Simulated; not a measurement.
AlAs:

```
As Al
1.0
     0.00000    2.83040    2.83040
     2.83040    0.00000    2.83040
     2.83040    2.83040    0.00000
As Al
1 1
Direct
  0.75000 0.75000 0.75000
  0.00000 0.00000 0.00000
```

Program: an electronic-structure code. Alike in all runs: cell as given.

Question: Order these runs on this cell by their band gap on the k mesh, lowest first.
A. level HSE06+D3(BJ)-ATM; potentials or basis built-in PAW polarizable; spin collinear, program default start; k mesh 5 × 5 × 5; cutoff (eV) 420; smearing fixed
B. level RPBE; potentials or basis built-in PAW; spin SOC, no magnetisation; k mesh 8 × 8 × 8; cutoff (eV) 420; smearing tetrahedron uncorrected; other keys scf.occupations.width = left out; …
C. level r2SCAN+D3(BJ); potentials or basis PseudoDojo standard (PBE files); spin SOC, no magnetisation; k mesh 8 × 8 × 8; cutoff (eV) 1143; smearing gaussian 0.1 eV
D. level r2SCAN50; potentials or basis built-in PAW; spin off; k mesh 5 × 5 × 5; cutoff (eV) 500; smearing fermi-dirac 0.05 eV; points for each segment of the path 4

Answer: B (1.42 eV), C (1.71 eV), A (2.31 eV), D (4.40 eV).

Caveats: the k mesh misses the band edges, so the gap on the mesh is wider than the one along the path (some runs); the meta-GGA runs on potentials made for a GGA (some runs); the dispersion damping was fitted for another functional or another form of the correction (some runs); odd divisions of the mesh miss points on the zone boundary, where band edges often lie, so the gap on the mesh can be too wide (some runs).

A k mesh can miss the band edges, odd and even meshes differently.

Runs at the PBE level aren't shown here.

Cost: 4 timed runs behind this (inputs of 2 atoms) needed 6.5 s to 2.8 min of wall time each, on 1 to 2 threads of Arm Neoverse V1 or Arm Neoverse V2. For example: RPBE single point with spin-orbit coupling, 6.5 s on one thread; r2SCAN+D3(BJ) single point with spin-orbit coupling, 40 s on one thread; r2SCAN50 band structure, 2.8 min on 2 threads. The times give a sense of scale, and aren't a controlled comparison. The hosts were shared with other jobs. The program was a development build.
